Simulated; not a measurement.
Write a Python script for the DFT code, driven from Python that makes a band structure of TlBr, space group Fm-3m. Use: PBE0, PAW, cutoff 381 eV, 3×3×3 k-points, fixed occupations, D4 dispersion.

```
CELL_PARAMETERS angstrom
0.00000 3.34204 3.34204
3.34204 0.00000 3.34204
3.34204 3.34204 0.00000
ATOMIC_POSITIONS crystal
Tl 0.00000 0.00000 0.00000
Br 0.50000 0.50000 0.50000
```

`bands_tlbr.py`:
```python
"""Bands of TlBr along a path through the zone."""

import json

import dft as az
import numpy as np


def main() -> None:
    crystal = (
        az.Lattice.of((0.0, 3.342042, 3.342042), (3.342042, 0.0, 3.342042), (3.342042, 3.342042, 0.0))
        .atom("Tl", (0.0, 0.0, 0.0))
        .atom("Br", (0.5, 0.5, 0.5))
    )

    # vertices of the path, as fractions of the reciprocal vectors
    path = [
        ("K", (0.375, 0.375, 0.75)),
        ("G", (0.0, 0.0, 0.0)),
        ("L", (0.5, 0.5, 0.5)),
        ("W", (0.5, 0.25, 0.75)),
        ("X", (0.5, 0.0, 0.5)),
    ]
    calc = crystal.calculation()
    calc = calc.functional("PBE0", dispersion="D4")
    calc = calc.scf(max_iterations=80)
    calc = calc.occupations("fixed").basis(28 * az.Ry, density_ratio=8)
    calc = calc.mixing("msr1", ndim=6, beta=0.2)
    calc = calc.kpoints(3, 3, 3, shift=0.5)
    calc = calc.band_structure([point for _, point in path], intervals=10)
    calc = calc.scf(extra_bands=8)
    calc = calc.band_table()
    result = calc.run()
    r = result.report

    energy = r["free_energy_ev"]
    print("TlBr: {:.6f} eV = {:.6f} Ry = {:.6f} Ha".format(energy, energy / 13.605693, energy / 27.211386))
    print("Fermi level {:.4f} eV, {} k-points, {} symmetry operations".format(r["fermi_energy_ev"], r["n_kpoints"], r["n_symmetry_ops"]))

    keep = ["free_energy_ev", "energy_sigma0_ev", "fermi_energy_ev", "n_iterations", "converged", "magnetization_mub", "n_kpoints"]
    with open("tlbr.json", "w") as handle:
        json.dump({key: r[key] for key in keep}, handle, indent=1)

    fermi = r["fermi_energy_ev"]
    print("levels less the Fermi level (eV) at the first k-points (first spin channel where there are two)")
    for k, levels in list(zip(r["kpoints_frac"], r["eigenvalues_ev"]))[:3]:
        print("k = ({:.3f}, {:.3f}, {:.3f})".format(*k))
        print("   ", " ".join(f"{e - fermi:.3f}" for e in levels))

    bands = result.band_structure()
    fermi = bands.fermi_energy_ev
    print(f"zero of the bands: {fermi:.3f} eV, the Fermi level found on the SCF mesh")
    for spin, channel in enumerate(bands.channels):
        print("channel", spin, "- computed levels within 6 eV of the Fermi level")
        for i, (label, _) in enumerate(path):
            levels = channel.eigenvalues_ev[i * 10] - fermi
            print(f"  {label:3s}", " ".join(f"{e:7.3f}" for e in levels if abs(e) < 6))


if __name__ == "__main__":
    main()
```

`python bands_tlbr.py` gives:
```text
DeckWarning: basis.ecutwfc = 380.959407443832 eV is below the records' recommended 420 eV, and the density's cutoff is lower with it unless basis.ecutrho_ratio is high enough to keep the records' density cutoff: compare with a run at a higher cutoff
DeckWarning: crystal.symmetry: narrowed to the stabiliser of the k-point mesh — unitary ops 48 → 12; excluded 36 operations that carry a point of the 3×3×3 mesh (shift [0.5, 0.5, 0.5]) off the mesh (the run samples exactly the mesh kpoints.mp_grid names, as under crystal.symmetry.detect: false, and its converged state has the mesh's symmetry, not the crystal's; ε∞, the Born charges and the force constants of a linear response (`dielectric:` by the response, `phonons.method: dfpt`) are averaged [...]
RunWarning: dispersion: an atom stands within reach of a switch of its C6 between two reference coordination numbers of its element: through that C6 alone, e_disp changes by 0.025 eV or more while the distances to its neighbours run over a stretch of 0.05 Å that contains this geometry (sites counted from 0 in the run's list of atoms or, in a supercell that it derives, in that cell's: here a list of 2) — site 0 (Tl): coordination number 1.847 (about 1.55 to 2.15 with every neighbour 0.05 Å [...]
TlBr: -14231.929654 eV = -1046.027546 Ry = -523.013773 Ha
Fermi level 2.8366 eV, 6 k-points, 12 symmetry operations
levels less the Fermi level (eV) at the first k-points (first spin channel where there are two)
k = (0.167, 0.167, 0.167)
    -15.162 -11.437 -11.437 -11.428 -11.421 -11.421 -4.767 -1.943 -1.943 -1.431 6.186 7.087 7.087 9.436 10.208 10.208 11.989 13.003
k = (0.167, 0.167, -0.500)
    -15.046 -11.456 -11.436 -11.423 -11.406 -11.396 -5.352 -2.397 -1.839 -0.429 4.163 5.843 6.350 10.547 11.371 12.055 13.132 13.929
k = (0.167, 0.167, -0.167)
    -15.091 -11.435 -11.434 -11.430 -11.409 -11.405 -5.089 -2.151 -2.108 -0.941 4.837 6.532 6.873 8.870 11.446 12.180 13.117 13.571
zero of the bands: 2.837 eV, the Fermi level found on the SCF mesh
channel 0 - computed levels within 6 eV of the Fermi level
  K    -4.776  -3.181  -2.274  -1.518   5.627
  G    -4.354  -1.979  -1.979  -1.972
  L    -5.611  -1.821  -1.821  -0.000   3.541   5.661   5.661
  W    -4.696  -2.995  -2.995  -1.016   5.397
  X    -4.047  -3.418  -2.541  -2.535
```
(Warnings from the package without file and line, shortened.)

File `tlbr.json` afterwards:
```json
{
 "free_energy_ev": -14231.929653828194,
 "energy_sigma0_ev": -14231.929653828194,
 "fermi_energy_ev": 2.8365964987173116,
 "n_iterations": 12,
 "converged": true,
 "magnetization_mub": 0.0,
 "n_kpoints": 6
}
```

These settings explore the input space; cutoff and mesh may be short of convergence. The cutoff lies under the one recommended for these potentials. With fixed filling the reported Fermi level is the top filled level among the k-points of the SCF. Energy and stress may still move on a finer k-point mesh. Only differences from the Fermi energy are physical; the zero of the scale is a convention. This cell is a computed structure, which may not be the phase found in nature. Gaps and levels are Kohn-Sham values on a finite set of k-points, without spin-orbit coupling. Wall time of the script: 62 s on 1 thread of AMD EPYC 9R45 96-Core Processor (Zen 5) (shared host), peak memory 0.71 GiB.
